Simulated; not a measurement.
# MgH2O2 (Brucite): testing the settings of optics runs, part 2 of 2

Which of these optics inputs for MgH2O2 (Brucite) end well? Each is run as it stands.

Plane waves, PAW; the settings change from run to run, as each input shows. The steps go on from the part before.

### Step 4. Input 3

input.yaml

```yaml
crystal:
  lattice:
    - [3.1337094337, 0.0, 0.0]
    - [-1.5668547168, 2.7138719776, 0.0]
    - [0.0, 0.0, 4.6125104478]
  atoms:
    - { symbol: Mg, position: [0.0, 0.0, 0.0] }
    - { symbol: H, position: [0.3333333333, 0.6666666667, 0.4332628739] }
    - { symbol: H, position: [0.6666666667, 0.3333333333, 0.5667371261] }
    - { symbol: O, position: [0.3333333333, 0.6666666667, 0.2248826119] }
    - { symbol: O, position: [0.6666666667, 0.3333333333, 0.7751173881] }
kpoints:
  mp_grid: { grid: [6, 6, 4] }
hamiltonian:
  xc: pbe
scf:
  occupations: { method: fixed }
output:
  optics:
    e_range: [0, 10]
    de: 0.05
    sigma: 0.25
    scissors: 0
    scheme: gaussian
    bands: auto
```

Command:

```bash
$ dft run input.yaml --threads 2 --pin off --max-ram 20275MiB --backend cpu --events-out ev --progress --plain --runs-dir out
```

Standard output:

```text
Engine: dft, x86_64-unknown-linux-gnu
Pseudopotentials: kind: paw
Pseudopotential: Mg, paw, valence charge 10, recommended cutoff 420 eV (normal), Mg.paw
Pseudopotential: H, paw, valence charge 1, recommended cutoff 420 eV (normal), H.paw
Pseudopotential: O, paw, valence charge 6, recommended cutoff 420 eV (normal), O.paw
Functional definition: PBE
  parameter kappa = 0.804
  parameter beta = 0.06672455060314922
  exchange = pbe_x(kappa = kappa, mu = beta*pi^2/3)
  correlation = pbe_c(beta = beta)
Crystal: 5 atoms, lattice volume = 39.227 Å³
Basis set: ecut = 420 eV, 759 PW (Γ)
Bands: 17, of which v1, the nominal top of the filled ones, is band 12 counted from 1 (11 counted from 0)
Symmetry: 12 space group operations
Space group: P-3m1 (ITA 164), of the structure as read, at distance tolerance 3.4e-5 Å
k-points: 24 of 144
Non-local potential: Mg, projectors of the file, l = 0: 3, l = 1: 2, l = 2: 1
Non-local potential: H, projectors of the file, l = 0: 2, l = 1: 1
Non-local potential: O, projectors of the file, l = 0: 2, l = 1: 2, l = 2: 1
PAW form: soft (Blöchl's): semilocal exchange-correlation on the pseudo side does not see the compensation charge
PAW one-centre angular grid: Mg, 110 points (default); XC on 64 Gauss nodes
PAW one-centre angular grid: H, 110 points (default); XC on 64 Gauss nodes
PAW one-centre angular grid: O, 110 points (default); XC on 64 Gauss nodes
Initial density: superposition of atomic densities (neutral atoms: chi_scale 0, normalization atom), corrected by the library's trained network
Initial wavefunctions: pseudopotential atomic-orbital guess
Functional: x = pbe(κ = 0.804, μ = 0.2195149727645171), c = pbe(β = 0.06672455060314922)
SCF iter   1: F=—  HF=-3094.064480 eV  |F-HF|=—  |Δ(HF+E_count)|=         —  Δρ=1.38e-3  dr2=4.61e-4  ethr=1.77e-3  ⟨swp⟩=4.5  Hψ=1840  notcnv=0  defer=66
preconditioner: auto → none  [insulator: Δε(μ)=4.596 eV  Ē_g=17.593 eV  n_scr=8 (ndim 8)  ℏωp=23.7 eV  f_vac=0.031  ε∞_Penn≈2.8]
SCF iter   2: F=—  HF=-3094.063752 eV  |F-HF|=—  |Δ(HF+E_count)|=   7.28e-4  Δρ=7.82e-4  dr2=1.09e-4  ethr=1.92e-6  ⟨swp⟩=2.0  Hψ=913  notcnv=0  defer=72
SCF iter   3: F=—  HF=-3094.063479 eV  |F-HF|=—  |Δ(HF+E_count)|=   2.74e-4  Δρ=3.29e-4  dr2=2.66e-5  ethr=4.54e-7  ⟨swp⟩=2.0  Hψ=624  notcnv=0  defer=72
SCF iter   4: F=—  HF=-3094.063414 eV  |F-HF|=—  |Δ(HF+E_count)|=   6.47e-5  Δρ=9.61e-5  dr2=1.72e-6  ethr=1.11e-7  ⟨swp⟩=2.0  Hψ=621  notcnv=0  defer=71
SCF iter   5: F=—  HF=-3094.063410 eV  |F-HF|=—  |Δ(HF+E_count)|=   4.08e-6  Δρ=3.67e-5  dr2=1.64e-7  ethr=7.18e-9  ⟨swp⟩=2.0  Hψ=660  notcnv=0  defer=24
SCF iter   6: F=—  HF=-3094.063410 eV  |F-HF|=—  |Δ(HF+E_count)|=   8.73e-8  Δρ=5.63e-6  dr2=4.84e-9  ethr=6.84e-10  ⟨swp⟩=2.0  Hψ=660  notcnv=0  defer=24
SCF iter   7: F=—  HF=-3094.063410 eV  |F-HF|=—  |Δ(HF+E_count)|=   5.33e-9  Δρ=1.94e-6  dr2=5.24e-10  ethr=2.02e-11  ⟨swp⟩=2.0  Hψ=664  notcnv=0  defer=24
SCF iter   8: F=—  HF=-3094.063410 eV  |F-HF|=—  |Δ(HF+E_count)|=  6.24e-10  Δρ=4.98e-7  dr2=3.39e-11  ethr=2.19e-12  ⟨swp⟩=2.0  Hψ=647  notcnv=0  defer=24
SCF iter   9: F=-3094.063410 eV  HF=-3094.063410 eV  |F-HF|=4.55e-13  |Δ(HF+E_count)|=  3.23e-11  Δρ=4.25e-8  dr2=3.58e-13  ethr=1.00e-12  ⟨swp⟩=8.1  Hψ=1579  notcnv=0
SCF 1 converged in 9 iterations: F = -3094.063410 eV  dr2 = 3.58e-13
NSCF: frozen V_eff on 24 k-points
Optics k sum: 0 of 24 k-points
[...]
output.optics: what the bands over the 55 summed would add to eps1, eps2 and the energy-loss function is held between a lower and an upper bound (4 Lanczos steps). eps1, eps2 and their loss function (loss_summed_bands) are given on every row as the summed bands alone make them. Along an axis, on a row where the two bounds hold the loss function to about 1 % of the greater of itself and 0.5 % of |1/eps|, its cell (loss_completed) is given, with the completed eps1 and eps2 that it is formed of (a cell that is left empty reads nan in the table and null in the record). The two bounds hold it so along every axis on all 201 rows up to 10.000 eV. The run works to bound the rows up to 37.789 eV and no higher ones: a peak of the loss function over that energy may be left empty with no warning. To have the run work for it, set output.optics.bands.spectra_wanted_up_to to a higher energy. perfect_screening_sum, loss_f_sum_n_eff and, beside carriers, perfect_screening_limit are those of loss_summed_bands: over the bounded function the two sums would run over rows that are not all bounded, and lack what the bands left out lay past the top of the energy grid. Bounded is said of the bands left out alone, which are those that the basis at basis.ecutwfc holds: it says nothing of that cutoff, of the k-point mesh, of what the sum inside its cells errs by (eps2_relative_error), of the factors of all_electron_strengths, nor of how far the SCF is converged. The bands left out are taken at the k-points, and what their mean over the points' cells stands off that by is in neither bound: the run's estimate of it, which the test of a row counts in, is 0.01 % of |eps| at the most among the values given; where the mean stood off by over 0.5 % the points' spread read 0.1 to 3 times that
SCF converged after 9 iterations
Free energy (F): -3094.063410 eV
Harris-Foulkes:  -3094.063410 eV  (|F-HF|=4.55e-13)
Internal energy: -3094.063410 eV  (E = F + TS)
E sigma→0 (E₀):  -3094.063410 eV
Fermi energy:    3.596719 eV
--- Per-component energies (eV) ---
  E_band       = -389.634859
  E_kinetic    = 460.443194
  E_local      = -2453.079108  (includes V_loc(G=0)·N_el)
  E_nonlocal   = 194.888056
  E_hartree    = 880.442076
  E_xc         = -196.449424
  E_vxc        = -251.419567  (∫ρ·V_xc dr)
  E_paw        = -610.540760  (= ΣΔE_a)
  E_vpaw       = -101.354230  (= ΣTr[D̂ρ^β])
  E_aug_tail   = 0.002664  (compensation charges beyond the density's cutoff)
  E_ewald      = -1369.770107
  E_smearing   = -0.000000  (= −TS)
  E_closure    = -0.000000  (closes the sum)
  Σ components = -3094.063410   (vs F -3094.063410, Δ=0.00e0)
--- Band table (eV; the first three rows and the last of 24) ---
  k-point 0: bands = ["-68.1891", "-34.9586", "-34.9273", "-34.9273", "-14.7865", "-13.4196", "-3.3670", "0.3577", "2.8667", "2.8667", "3.5967", "3.5967", "8.1931", "12.0172", "16.5732", "18.6674", "20.7699"]
  k-point 1: bands = ["-68.1891", "-34.9587", "-34.9273", "-34.9273", "-14.6173", "-13.6493", "-2.9141", "-0.2869", "2.9391", "2.9391", "3.5197", "3.5197", "8.9602", "12.2369", "15.8994", "17.6982", "20.4608"]
  k-point 2: bands = ["-68.1891", "-34.9589", "-34.9273", "-34.9273", "-14.2499", "-14.0754", "-2.0633", "-1.3002", "3.0385", "3.0385", "3.4152", "3.4152", "9.9461", "12.2070", "15.7495", "16.3368", "20.4664"]
  k-point 23: bands = ["-68.1858", "-34.9556", "-34.9556", "-34.9500", "-13.6841", "-13.6841", "-1.7586", "-1.7586", "1.2871", "1.8084", "2.2972", "2.2972", "13.4965", "13.4965", "14.2540", "16.6599", "16.9938"]
```

Wall time 27 s (2 threads of AMD EPYC 7R13 (Zen 3), shared host); peak memory 0.77 GiB.

optics.tsv begins:

```
# eps_inf(xx yy zz) = 2.703122 2.703122 2.786429
# eps_inf_bands = all
# eps_inf_summed_bands(xx yy zz) = 2.680618 2.680618 2.767582
# eps_inf_completed(xx yy zz) = 2.703122 2.703122 2.786429
# eps2_relative_error = 0.0004
# eps_inf_relative_error = 0.0040
# f_sum_n_eff(xx yy zz) = 15.428057 15.428057 15.955365 of n_electrons = 24.000000
# n_bands = 55
# n_bands_set_by = photon_energy
# valid_up_to_ev = 54.625741
# least_direct_gap_ev = 4.596347e0 at k(fractional) = 0.000000 0.000000 0.000000, k_point = 0, channel = 0, bands = 11 12 (counted from 0)
```

The dielectric function from optics.tsv (yy equals xx), one row in 8 (narrow peaks fall between the rows):

```
E (eV)  ε₂ xx  ε₂ zz  ε₁ xx  ε₁ zz
  4.10   0.00   0.00   3.16   3.00
  4.50   0.10   0.00   3.46   3.06
  4.90   0.56   0.00   3.56   3.14
  5.30   0.80   0.02   3.39   3.23
  5.70   0.91   0.04   3.27   3.35
  6.10   0.99   0.08   3.18   3.47
  6.50   1.06   0.15   3.13   3.62
  6.90   1.20   0.24   3.06   3.77
  7.30   1.21   0.36   2.88   3.95
  7.70   1.15   0.53   2.85   4.21
  8.10   1.13   0.92   2.90   4.40
  8.50   1.18   1.29   3.06   4.42
  8.90   1.54   1.63   3.08   4.41
  9.30   1.72   2.00   2.91   4.37
  9.70   1.70   2.39   2.65   4.27
```

Tallest peaks of ε₂ (mean of the periodic axes): 0.9 at 7.25 eV. ε₂ still climbs above these at the end of the range, so the main peak lies higher.

### Step 5. Input 4

input.yaml, as its differences from that of step 4:

```diff
@@ -14,3 +14,3 @@
 hamiltonian:
-  xc: pbe
+  xc: lda
 scf:
@@ -19,7 +19,7 @@
   optics:
-    e_range: [0, 10]
-    de: 0.05
+    e_range: [0, 30]
+    de: 0.2
     sigma: 0.25
     scissors: 0
-    scheme: gaussian
-    bands: auto
+    scheme: fermi_dirac
+    bands: { spectra_wanted_up_to: 30 }
```

Command:

```bash
$ dft run input.yaml --threads 2 --pin off --max-ram 20275MiB --backend cpu --events-out ev --progress --plain --runs-dir out
```

Standard output:

```text
Engine: dft, x86_64-unknown-linux-gnu
Pseudopotentials: kind: paw
Pseudopotential: Mg, paw, valence charge 10, recommended cutoff 420 eV (normal), Mg.paw
Pseudopotential: H, paw, valence charge 1, recommended cutoff 420 eV (normal), H.paw
Pseudopotential: O, paw, valence charge 6, recommended cutoff 420 eV (normal), O.paw
Functional definition: SPW92
  exchange = slater_x
  correlation = pw_c
Crystal: 5 atoms, lattice volume = 39.227 Å³
Basis set: ecut = 420 eV, 759 PW (Γ)
Bands: 17, of which v1, the nominal top of the filled ones, is band 12 counted from 1 (11 counted from 0)
Symmetry: 12 space group operations
Space group: P-3m1 (ITA 164), of the structure as read, at distance tolerance 3.4e-5 Å
k-points: 24 of 144
Non-local potential: Mg, projectors of the file, l = 0: 3, l = 1: 2, l = 2: 1
Non-local potential: H, projectors of the file, l = 0: 2, l = 1: 1
Non-local potential: O, projectors of the file, l = 0: 2, l = 1: 2, l = 2: 1
PAW form: soft (Blöchl's): semilocal exchange-correlation on the pseudo side does not see the compensation charge
PAW frozen core: Mg, regenerated for the run's functional, and the local potential with it (the file was generated under x = pbe(κ = 0.804, μ = 0.2195149727645171), c = pbe(β = 0.06672455060314922))
PAW frozen core: O, regenerated for the run's functional, and the local potential with it (the file was generated under x = pbe(κ = 0.804, μ = 0.2195149727645171), c = pbe(β = 0.06672455060314922))
PAW one-centre angular grid: Mg, 110 points (default); XC on 64 Gauss nodes
PAW one-centre angular grid: H, 110 points (default); XC on 64 Gauss nodes
PAW one-centre angular grid: O, 110 points (default); XC on 64 Gauss nodes
Initial density: superposition of atomic densities (neutral atoms: chi_scale 0, normalization atom), corrected by the library's trained network
Initial wavefunctions: pseudopotential atomic-orbital guess
Functional: x = slater, c = lda
SCF iter   1: F=—  HF=-3047.332712 eV  |F-HF|=—  |Δ(HF+E_count)|=         —  Δρ=1.54e-2  dr2=7.51e-2  ethr=1.77e-3  ⟨swp⟩=4.6  Hψ=1842  notcnv=0  defer=65
preconditioner: auto → none  [insulator: Δε(μ)=4.218 eV  Ē_g=17.125 eV  n_scr=8 (ndim 8)  ℏωp=23.7 eV  f_vac=0.031  ε∞_Penn≈2.9]
SCF iter   2: F=—  HF=-3047.308486 eV  |F-HF|=—  |Δ(HF+E_count)|=   2.42e-2  Δρ=7.78e-3  dr2=1.08e-2  ethr=3.13e-4  ⟨swp⟩=2.1  Hψ=768  notcnv=0  defer=72
SCF iter   3: F=—  HF=-3047.304764 eV  |F-HF|=—  |Δ(HF+E_count)|=   3.72e-3  Δρ=2.25e-3  dr2=1.28e-3  ethr=4.51e-5  ⟨swp⟩=2.0  Hψ=606  notcnv=0  defer=72
SCF iter   4: F=—  HF=-3047.304294 eV  |F-HF|=—  |Δ(HF+E_count)|=   4.70e-4  Δρ=7.29e-4  dr2=1.25e-4  ethr=5.35e-6  ⟨swp⟩=2.9  Hψ=695  notcnv=0  defer=72
SCF iter   5: F=—  HF=-3047.304243 eV  |F-HF|=—  |Δ(HF+E_count)|=   5.09e-5  Δρ=1.26e-4  dr2=3.31e-6  ethr=5.22e-7  ⟨swp⟩=2.5  Hψ=550  notcnv=0  defer=26
SCF iter   6: F=—  HF=-3047.304244 eV  |F-HF|=—  |Δ(HF+E_count)|=   7.92e-7  Δρ=1.29e-5  dr2=2.65e-8  ethr=1.38e-8  ⟨swp⟩=2.5  Hψ=594  notcnv=0  defer=24
SCF iter   7: F=—  HF=-3047.304244 eV  |F-HF|=—  |Δ(HF+E_count)|=   7.23e-8  Δρ=3.80e-6  dr2=2.44e-9  ethr=1.10e-10  ⟨swp⟩=2.4  Hψ=644  notcnv=0  defer=24
SCF iter   8: F=—  HF=-3047.304244 eV  |F-HF|=—  |Δ(HF+E_count)|=   2.47e-9  Δρ=4.60e-7  dr2=3.57e-11  ethr=1.02e-11  ⟨swp⟩=2.2  Hψ=644  notcnv=0  defer=24
SCF iter   9: F=-3047.304244 eV  HF=-3047.304244 eV  |F-HF|=4.55e-13  |Δ(HF+E_count)|=  1.41e-11  Δρ=3.52e-8  dr2=1.45e-13  ethr=1.00e-12  ⟨swp⟩=8.2  Hψ=1525  notcnv=0
SCF 1 converged in 9 iterations: F = -3047.304244 eV  dr2 = 1.45e-13
NSCF: frozen V_eff on 24 k-points
Optics k sum: 0 of 24 k-points
[...]
output.optics: what the bands over the 47 summed would add to eps1, eps2 and the energy-loss function is held between a lower and an upper bound (5 Lanczos steps). eps1, eps2 and their loss function (loss_summed_bands) are given on every row as the summed bands alone make them. Along an axis, on a row where the two bounds hold the loss function to about 1 % of the greater of itself and 0.5 % of |1/eps|, its cell (loss_completed) is given, with the completed eps1 and eps2 that it is formed of (a cell that is left empty reads nan in the table and null in the record). The two bounds hold it so along every axis on all 151 rows up to 30.000 eV. The run works to bound the rows up to 30.000 eV and no higher ones: a peak of the loss function over that energy may be left empty with no warning. To have the run work for it, set output.optics.bands.spectra_wanted_up_to to a higher energy. perfect_screening_sum, loss_f_sum_n_eff and, beside carriers, perfect_screening_limit are those of loss_summed_bands: over the bounded function the two sums would run over rows that are not all bounded, and lack what the bands left out lay past the top of the energy grid. Bounded is said of the bands left out alone, which are those that the basis at basis.ecutwfc holds: it says nothing of that cutoff, of the k-point mesh, of what the sum inside its cells errs by (eps2_relative_error), of the factors of all_electron_strengths, nor of how far the SCF is converged. The bands left out are taken at the k-points, and what their mean over the points' cells stands off that by is in neither bound: the run's estimate of it, which the test of a row counts in, is 0.05 % of |eps| at the most among the values given; where the mean stood off by over 0.5 % the points' spread read 0.1 to 3 times that
SCF converged after 9 iterations
Free energy (F): -3047.304244 eV
Harris-Foulkes:  -3047.304244 eV  (|F-HF|=4.55e-13)
Internal energy: -3047.304244 eV  (E = F + TS)
E sigma→0 (E₀):  -3047.304244 eV
Fermi energy:    3.258706 eV
--- Per-component energies (eV) ---
  E_band       = -393.952100
  E_kinetic    = 456.960595
  E_local      = -2450.956769  (includes V_loc(G=0)·N_el)
  E_nonlocal   = 199.550761
  E_hartree    = 876.533382
  E_xc         = -192.479166
  E_vxc        = -248.348705  (∫ρ·V_xc dr)
  E_paw        = -567.490124  (= ΣΔE_a)
  E_vpaw       = -104.227600  (= ΣTr[D̂ρ^β])
  E_aug_tail   = 0.002862  (compensation charges beyond the density's cutoff)
  E_ewald      = -1369.770107
  E_core_change = 0.344322  (= ΣΔE_core)
  E_smearing   = -0.000000  (= −TS)
  E_closure    = -0.000000  (closes the sum)
  Σ components = -3047.304244   (vs F -3047.304244, Δ=0.00e0)
--- Band table (eV; the first three rows and the last of 24) ---
  k-point 0: bands = ["-67.6795", "-35.1272", "-35.0971", "-35.0971", "-14.8707", "-13.4325", "-3.7085", "0.1215", "2.5138", "2.5138", "3.2587", "3.2587", "7.6032", "11.3983", "15.9558", "18.0819", "20.0378"]
  k-point 1: bands = ["-67.6795", "-35.1273", "-35.0971", "-35.0971", "-14.6948", "-13.6761", "-3.2450", "-0.5356", "2.5883", "2.5883", "3.1796", "3.1796", "8.3514", "11.6220", "15.3285", "17.2106", "19.7376"]
  k-point 2: bands = ["-67.6795", "-35.1274", "-35.0970", "-35.0970", "-14.3162", "-14.1202", "-2.3991", "-1.5437", "2.6907", "2.6907", "3.0718", "3.0718", "9.2819", "11.6351", "15.1875", "15.9058", "19.7618"]
  k-point 23: bands = ["-67.6759", "-35.1268", "-35.1268", "-35.1182", "-13.7058", "-13.7058", "-2.0757", "-2.0757", "0.8825", "1.3939", "1.9459", "1.9459", "12.9318", "12.9318", "13.5326", "15.9898", "16.3479"]
```

It took 23 s on 2 threads of AMD EPYC 7R13 (Zen 3), shared host; peak memory 0.74 GiB.

From the head of optics.tsv:

```
# eps_inf(xx yy zz) = 2.816220 2.816220 2.868588
# eps_inf_bands = all
# eps_inf_summed_bands(xx yy zz) = 2.784839 2.784839 2.842206
# eps_inf_completed(xx yy zz) = 2.816220 2.816220 2.868588
# eps2_relative_error = 0.0004
# eps_inf_relative_error = 0.0039
# f_sum_n_eff(xx yy zz) = 14.365472 14.365472 14.968319 of n_electrons = 24.000000
# n_bands = 47
# n_bands_set_by = photon_energy
# valid_up_to_ev = 45.090078
# least_direct_gap_ev = 4.344452e0 at k(fractional) = 0.000000 0.000000 0.000000, k_point = 0, channel = 0, bands = 11 12 (counted from 0)
```

The dielectric function from optics.tsv (yy equals xx), one row in 9 (narrow peaks fall between the rows):

```
E (eV)  ε₂ xx  ε₂ zz  ε₁ xx  ε₁ zz
  2.80   0.00   0.00   2.98   2.95
  4.60   0.50   0.01   3.59   3.21
  6.40   1.19   0.22   3.17   3.78
  8.20   1.32   1.34   3.08   4.45
 10.00   1.76   3.04   2.84   3.83
 11.80   3.07   3.53   1.94   2.19
 13.60   2.29   2.31   1.30   1.42
 15.40   1.89   3.75   0.37   1.44
 17.20   1.51   3.14   1.03  -0.88
 19.00   1.55   1.12   0.00  -1.05
 20.80   0.89   0.38   0.20  -0.15
 22.60   0.68   0.39   0.37   0.32
 24.40   0.45   0.52   0.47   0.51
 26.20   0.45   0.51   0.58   0.46
 28.00   0.41   0.38   0.68   0.43
 29.80   0.52   0.35   0.69   0.49
```

Tallest peaks of ε₂ (mean of the periodic axes): 3.2 at 11.80 eV, 2.6 at 14.80 eV, 2.1 at 17.40 eV.

### Step 6. How the runs ended

What follows sums up all 2 parts.

```tsv
input	settings	ended	result	fault	time
1	PBE, 1×1×1, gaussian width 0.25 eV, scissors 1.5 eV	converged	ε∞ 2.83 (xx, yy), 2.90 (zz); tallest peak of ε₂: 3.8 at 12.25 eV	the mesh is a single k point	5.3 s
2	PBEsol, 6×6×4, fermi-dirac width 0.25 eV, scissors 0 eV	converged	ε∞ 2.78 (xx, yy), 2.84 (zz); tallest peak of ε₂: 3.2 at 11.90 eV		23 s
3	PBE, 6×6×4, gaussian width 0.25 eV, scissors 0 eV	converged	ε∞ 2.70 (xx, yy), 2.79 (zz); tallest peak of ε₂: not reached: ε₂ still climbs at 10.0 eV		27 s
4	LDA, 6×6×4, fermi-dirac width 0.25 eV, scissors 0 eV	converged	ε∞ 2.82 (xx, yy), 2.87 (zz); tallest peak of ε₂: 3.2 at 11.80 eV		23 s
```

4 converged. Among the runs without a faulty setting ε∞ spans 2.73 (PBE, scissors 0 eV) to 2.83 (LDA, scissors 0 eV); the bands summed and other settings may differ too, as the inputs show. These values shouldn't be quoted for the material: the settings weren't chosen for accuracy.
